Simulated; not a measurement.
**HfS: a response run at many settings**

Aim: for HfS, test how the response depends on the settings, sound and unsound.

Method: DFT LDA, scalar-relativistic, plane waves, PAW.

2 further runs of the same task are left out: 2 set aside as unsound or not needed.

## 1. The structure to begin with

The structure is hexagonal, space group P-6m2 (No. 187). The conventional cell has a = 3.336 Å, b = 3.336 Å, c = 3.377 Å, α = 90.00°, β = 90.00°, γ = 120.00°. Around Hf (site symmetry -6m2) lie 6 S at 2.56 Å. Around S (site symmetry -6m2) lie 6 Hf at 2.56 Å.

As a file:

```cif
data_structure
_symmetry_space_group_name_H-M 'P-6m2'
_symmetry_Int_Tables_number 187
_cell_length_a 3.3358
_cell_length_b 3.3358
_cell_length_c 3.3773
_cell_angle_alpha 90.000
_cell_angle_beta 90.000
_cell_angle_gamma 120.000
_cell_volume 32.55
loop_
_atom_site_label
_atom_site_type_symbol
_atom_site_symmetry_multiplicity
_atom_site_Wyckoff_symbol
_atom_site_fract_x
_atom_site_fract_y
_atom_site_fract_z
_atom_site_occupancy
Hf1 Hf 1 a 0.00000 0.00000 0.00000 1
S1 S 1 f 0.66667 0.33333 0.50000 1
```

It goes back to an entry of the Materials Project, which need not be the stable form.

It is the result of an earlier relaxation at this level (volume 16.27 Å³/atom; gap on the mesh: none (metal)).

## 2. The reference run: phonons at Γ

Input file input.yaml:

```yaml
crystal:
  lattice:
    - [3.3357621559, 0.0, 0.0]
    - [-1.6678810779, 2.888854768, 0.0]
    - [0.0, 0.0, 3.3772987972]
  atoms:
    - { symbol: Hf, position: [0.0, 0.0, 0.0] }
    - { symbol: S, position: [0.6666666667, 0.3333333333, 0.5] }
basis:
  ecutwfc: 420
kpoints:
  mp_grid: { grid: [12, 12, 12] }
hamiltonian:
  xc: lda
scf:
  occupations: { method: fermi_dirac, width: 0.15 }
output:
  eigenvalues: true
phonons:
  method: dfpt
```

Started as:

```bash
$ dft run input.yaml --threads 1 --pin off --max-ram 3072MiB --backend cpu --events-out ev --progress --plain --runs-dir out
```

Output, shortened:

```text
Warning: RAYON_NUM_THREADS=1 ignored (pool sized by the plan → 1); use --threads N
zone centre: on kpoints.mp_grid the ground state, and the responses unless they are solved on pairs of k-points, stand on 301 of the mesh's 1728 k-points, reduced under 4 symmetry operations, with k and −k counted as one. Each operation leaves every solved displacement unchanged or reverses it
[...]
Pseudopotentials: kind: paw
Pseudopotential: Hf, paw, valence charge 26, recommended cutoff 420 eV (normal), Hf.paw
Pseudopotential: S, paw, valence charge 6, recommended cutoff 420 eV (normal), S.paw
Functional definition: SPW92
[...]
Crystal: 2 atoms, lattice volume = 32.545 Å³
Basis set: ecut = 420 eV, 635 PW (Γ), exchange–correlation on 48×48×48 points (8 copies of the dense FFT grid, shifted against one another)
Bands: 20, of which v1, the nominal top of the filled ones, is band 16 counted from 1 (15 counted from 0)
Symmetry: 12 space group operations
k-points: 301 of 1728 (irreducible under 4 space group operations, time reversal used)
[...]
SCF iter   1: F=—  HF=-16349.823623 eV  |F-HF|=—  |Δ(HF+E_count)|=         —  Δρ=6.83e-3  dr2=1.25e-2  ethr=1.77e-3  ⟨swp⟩=5.0  Hψ=26152  notcnv=0
[...]
SCF iter   9: F=-16349.818674 eV  HF=-16349.818674 eV  |F-HF|=7.28e-12  |Δ(HF+E_count)|=  2.91e-11  Δρ=1.87e-7  dr2=3.97e-12  ethr=1.00e-12  ⟨swp⟩=6.0  Hψ=30548  notcnv=0
[...]
SCF converged after 9 iterations
Free energy (F): -16349.818674 eV
[...]
E sigma→0 (E₀):  -16349.808172 eV
Entropy (-TS):   -0.021005 eV (-10.502 meV/atom)
Fermi energy:    19.153647 eV
[...]
--- Band table (eV; the first three rows and the last of 301) ---
  k-point 0: bands = ["-43.1896", "-11.9774", "-11.7043", "-11.7043", "2.7375", "6.7918", "6.7935", "6.7935", "6.7947", "6.7947", "6.8312", "6.8813", "15.1682", "15.1682", "15.5235", "15.9376", "21.1021", "21.8423", "21.8423", "22.3384"]
[...]
--- Phonons (Γ-DFPT): 4 representative perturbations + reference, on 301 of 1728 k-points (Σ response iterations 12) ---
  k mesh reduced under 4 symmetry operations, with k and −k counted as one. Each operation leaves every solved displacement unchanged or reverses it
  ASR residual: 2.417e-4 → 0.000e0 eV/Å²; symmetrization residual: 1.295e-6 eV/Å²
  ASR residual per site (eV/Å²): 2.42e-4 6.99e-5
  Γ frequencies (cm⁻¹): 0.00 0.00 0.00 320.27 329.26 329.26
  non-analytic LO–TO correction: not included (Born effective charges unavailable; polar crystals: no LO–TO splitting at Γ)
```

Wall time 3.4 min (1 thread of Intel Xeon at 2.50GHz (Skylake/Cascade Lake), shared host); peak memory 0.89 GiB.

Optical levels at the zone centre, without the three acoustic modes (i: imaginary):

| cm⁻¹ | modes |
| --- | --- |
| 320 | 1 |
| 329 | 2 |

## 3. The same with cutoff 100 eV

Changes to input.yaml since step 2:

```diff
@@ -9,3 +9,3 @@
 basis:
-  ecutwfc: 420
+  ecutwfc: 100
 kpoints:
@@ -16,2 +16,3 @@
   occupations: { method: fermi_dirac, width: 0.15 }
+  max_iter: 50
 output:
```

Started as:

```bash
$ dft run input.yaml --threads 1 --pin off --max-ram 3072MiB --backend cpu --events-out ev --progress --plain --runs-dir out
```

Output, shortened:

```text
[...]
SCF converged after 11 iterations
Free energy (F): -16054.242742 eV
[...]
E sigma→0 (E₀):  -16054.209344 eV
Entropy (-TS):   -0.066795 eV (-33.398 meV/atom)
Fermi energy:    18.274462 eV
[...]
--- Band table (eV; the first three rows and the last of 301) ---
  k-point 0: bands = ["-67.4406", "-46.3561", "-38.9564", "-38.5692", "-38.5692", "-34.3896", "-34.3896", "-28.4723", "-25.3249", "-25.3249", "-24.9172", "3.8500", "14.7425", "14.7425", "14.8204", "17.2777", "20.0287", "20.0287", "21.7149", "21.7149"]
[...]
--- Phonons (Γ-DFPT): 4 representative perturbations + reference, on 301 of 1728 k-points (Σ response iterations 24) ---
  k mesh reduced under 4 symmetry operations, with k and −k counted as one. Each operation leaves every solved displacement unchanged or reverses it
  ASR residual: 1.446e-3 → 0.000e0 eV/Å²; symmetrization residual: 6.224e-6 eV/Å²
  ASR residual per site (eV/Å²): 1.45e-3 1.22e-3
  Γ frequencies (cm⁻¹): -117.88 0.00 0.00 0.00 189.50 189.50
  non-analytic LO–TO correction: not included (Born effective charges unavailable; polar crystals: no LO–TO splitting at Γ)
```

It took 61 s on 1 thread of Intel Xeon at 2.50GHz (Skylake/Cascade Lake), shared host; peak memory 0.39 GiB.

## 4. The same with field response asked for

Changes to input.yaml since step 3:

```diff
@@ -9,3 +9,3 @@
 basis:
-  ecutwfc: 100
+  ecutwfc: 420
 kpoints:
@@ -16,3 +16,3 @@
   occupations: { method: fermi_dirac, width: 0.15 }
-  max_iter: 50
+  max_iter: 70
 output:
@@ -21 +21,2 @@
   method: dfpt
+  dielectric: true
```

Started as:

```bash
$ dft run input.yaml --threads 1 --pin off --max-ram 3072MiB --backend cpu --events-out ev --progress --plain --runs-dir out
```

Output:

```text
Warning: phonons.dielectric: true without phonons.rigid_motions: the static dielectric tensor ε⁰ will be withheld (ε∞, Z* and the rows of modes are given); for a crystal or a slab, whose only rigid motions are the translations, set phonons.rigid_motions: translations
Warning: RAYON_NUM_THREADS=1 ignored (pool sized by the plan → 1); use --threads N
Engine: dft, x86_64-unknown-linux-gnu
[... 4 set-up lines as earlier in the session ...]
  exchange = slater_x
  correlation = pw_c
Crystal: 2 atoms, lattice volume = 32.545 Å³
Basis set: ecut = 420 eV, 635 PW (Γ), exchange–correlation on 48×48×48 points (8 copies of the dense FFT grid, shifted against one another)
Bands: 20, of which v1, the nominal top of the filled ones, is band 16 counted from 1 (15 counted from 0)
[... 1 set-up line as earlier in the session ...]
k-points: 476 of 1728 (irreducible under 2 space group operations, time reversal used)
Non-local potential: Hf, projectors of the file, l = 0: 3, l = 1: 2, l = 2: 2, l = 3: 3
Non-local potential: S, projectors of the file, l = 0: 2, l = 1: 2, l = 2: 2
PAW form: soft (Blöchl's): semilocal exchange-correlation on the pseudo side does not see the compensation charge
PAW frozen core: Hf, regenerated for the run's functional, and the local potential with it (the file was generated under x = pbe(κ = 0.804, μ = 0.2195149727645171), c = pbe(β = 0.06672455060314922))
PAW frozen core: S, regenerated for the run's functional, and the local potential with it (the file was generated under x = pbe(κ = 0.804, μ = 0.2195149727645171), c = pbe(β = 0.06672455060314922))
PAW one-centre angular grid: Hf, 590 points (default); XC on 64 Gauss nodes
PAW one-centre angular grid: S, 110 points (default); XC on 64 Gauss nodes
Initial density: superposition of atomic densities (neutral atoms: chi_scale 0, normalization atom), corrected by the library's trained network
Initial wavefunctions: pseudopotential atomic-orbital guess
Functional: x = slater, c = lda
SCF iter   1: F=—  HF=-16349.823655 eV  |F-HF|=—  |Δ(HF+E_count)|=         —  Δρ=6.83e-3  dr2=1.25e-2  ethr=1.77e-3  ⟨swp⟩=5.0  Hψ=41413  notcnv=0
preconditioner: auto → none  [metal: Δε(μ)=0.048 eV  Ē_g=17.356 eV  σ=0.150 eV  W_gap=0.08  n_scr=8 (ndim 8)  ℏωp=35.7 eV  f_vac=0.000  D(μ)=0.24/eV (n_scr^D=0)  sad-step TF]
SCF iter   2: F=—  HF=-16349.820914 eV  |F-HF|=—  |Δ(HF+E_count)|=   2.74e-3  Δρ=4.21e-3  dr2=5.92e-3  ethr=3.91e-5  ⟨swp⟩=1.0  Hψ=13348  notcnv=0
SCF iter   3: F=—  HF=-16349.818908 eV  |F-HF|=—  |Δ(HF+E_count)|=   2.01e-3  Δρ=9.22e-4  dr2=3.53e-4  ethr=1.85e-5  ⟨swp⟩=2.0  Hψ=15252  notcnv=0
SCF iter   4: F=—  HF=-16349.818683 eV  |F-HF|=—  |Δ(HF+E_count)|=   2.25e-4  Δρ=2.57e-4  dr2=9.50e-6  ethr=1.10e-6  ⟨swp⟩=2.0  Hψ=15545  notcnv=0
SCF iter   5: F=—  HF=-16349.818675 eV  |F-HF|=—  |Δ(HF+E_count)|=   7.58e-6  Δρ=3.57e-5  dr2=3.71e-7  ethr=2.97e-8  ⟨swp⟩=2.0  Hψ=16048  notcnv=0
SCF iter   6: F=—  HF=-16349.818674 eV  |F-HF|=—  |Δ(HF+E_count)|=   1.10e-6  Δρ=1.72e-5  dr2=1.26e-7  ethr=1.16e-9  ⟨swp⟩=2.0  Hψ=17367  notcnv=0
SCF iter   7: F=—  HF=-16349.818674 eV  |F-HF|=—  |Δ(HF+E_count)|=   5.21e-8  Δρ=5.35e-6  dr2=8.88e-9  ethr=3.92e-10  ⟨swp⟩=2.1  Hψ=16838  notcnv=0
SCF iter   8: F=—  HF=-16349.818674 eV  |F-HF|=—  |Δ(HF+E_count)|=   2.88e-9  Δρ=7.94e-7  dr2=8.38e-11  ethr=1.00e-12  ⟨swp⟩=5.5  Hψ=57648  notcnv=0
SCF iter   9: F=-16349.818674 eV  HF=-16349.818674 eV  |F-HF|=3.64e-12  |Δ(HF+E_count)|=  5.46e-12  Δρ=1.92e-7  dr2=5.01e-12  ethr=1.00e-12  ⟨swp⟩=5.8  Hψ=45577  notcnv=0
SCF 1 converged in 9 iterations: F = -16349.818674 eV  dr2 = 5.01e-12
Step failed. What follows is not a result of the run: it is the report of the last solve that finished, which converged after 9 SCF iterations.
Free energy (F): -16349.818674 eV
Harris-Foulkes:  -16349.818674 eV  (|F-HF|=3.64e-12)
Internal energy: -16349.797669 eV  (E = F + TS)
E sigma→0 (E₀):  -16349.808172 eV
Entropy (-TS):   -0.021005 eV (-10.502 meV/atom)
Fermi energy:    19.153647 eV
--- Per-component energies (eV) ---
  E_band       = 62.237438
  E_kinetic    = 538.296108
  E_local      = -5567.333983  (includes V_loc(G=0)·N_el)
  E_nonlocal   = -1203.839748
  E_hartree    = 2621.785529
  E_xc         = -396.949424
  E_vxc        = -358.575091  (∫ρ·V_xc dr)
  E_paw        = -7254.356939  (= ΣΔE_a)
  E_vpaw       = 1410.119058  (= ΣTr[D̂ρ^β])
  E_aug_tail   = 0.000000  (compensation charges beyond the density's cutoff)
  E_ewald      = -5090.009653
  E_core_change = 2.610440  (= ΣΔE_core)
  E_smearing   = -0.021005  (= −TS)
  E_closure    = -0.000000  (closes the sum)
  Σ components = -16349.818674   (vs F -16349.818674, Δ=0.00e0)
--- Band table (eV; the first three rows and the last of 476) ---
  k-point 0: bands = ["-43.1896", "-11.9774", "-11.7043", "-11.7043", "2.7375", "6.7918", "6.7935", "6.7935", "6.7947", "6.7947", "6.8312", "6.8814", "15.1682", "15.1682", "15.5235", "15.9376", "21.1021", "21.8423", "21.8423", "22.3384"]
  k-point 1: bands = ["-43.1889", "-12.0015", "-11.7024", "-11.7024", "2.8323", "6.7897", "6.7916", "6.7916", "6.7969", "6.7969", "6.8312", "6.8814", "14.5708", "15.2062", "15.2062", "16.7989", "21.0493", "21.0493", "21.3144", "23.0477"]
  k-point 2: bands = ["-43.1870", "-12.0667", "-11.6972", "-11.6972", "3.1024", "6.7845", "6.7879", "6.7879", "6.8017", "6.8017", "6.8306", "6.8814", "13.3852", "15.3092", "15.3092", "17.8064", "20.1912", "20.1912", "21.8485", "23.3810"]
  k-point 475: bands = ["-43.1576", "-12.1973", "-12.0202", "-11.8548", "4.6399", "6.7925", "6.8033", "6.8035", "6.8121", "6.8378", "6.8568", "6.8743", "12.1819", "12.3464", "14.2020", "18.1325", "22.7203", "23.0098", "23.3978", "24.1249"]
End of that report.
Error: Γ-DFPT ε∞ and Z* are undefined for a ground state with partly filled bands, as here, since free carriers in a crystal screen a static homogeneous field. In a gapped crystal the cause is smearing tails, as with the default Fermi–Dirac width of 0.1 eV at gaps under some 2 eV. If the crystal has a gap, set `scf.occupations.method: fixed`, or, in a phonon run without `phonons.dynamical_quadrupoles`, leave `phonons.dielectric` out where the run then makes a separate unit-cell calculation, which fills bands by count (see `phonons.dielectric`). To request no field response, set to `false` whichever of `phonons.dynamical_quadrupoles` and `phonons.dielectric` is `true`, or `phonons.dielectric` where neither is, or remove the `dielectric:` section
```

Wall time 90 s (1 thread of Intel Xeon at 2.50GHz (Skylake/Cascade Lake), shared host); peak memory 0.59 GiB.

The program stopped on an error.

## 5. Changed: finite displacements without a supercell

Changes to input.yaml since step 4:

```diff
@@ -16,3 +16,3 @@
   occupations: { method: fermi_dirac, width: 0.15 }
-  max_iter: 70
+  max_iter: 50
 output:
@@ -20,3 +20,4 @@
 phonons:
-  method: dfpt
-  dielectric: true
+  method: fd
+  amplitude: 0.01
+  dielectric: false
```

Started as:

```bash
$ dft run input.yaml --threads 1 --pin off --max-ram 3072MiB --backend cpu --events-out ev --progress --plain --runs-dir out
```

Output:

```text
Error: invalid value for `phonons.supercell`: required by the finite-displacement method on a deck with neither qmesh nor qpoints — the diagonal repeat sets the real-space truncation of the force constants; set supercell: [n1, n2, n3], or qmesh: [n1, n2, n3] to solve the wavevectors of that mesh each in its own smallest supercell, or method: dfpt for the supercell-free response
```

It took 0.14 s on 1 thread of Intel Xeon at 2.50GHz (Skylake/Cascade Lake), shared host; peak memory 0.038 GiB.

The program refused the input.

(Continued in part 2 of 2.)
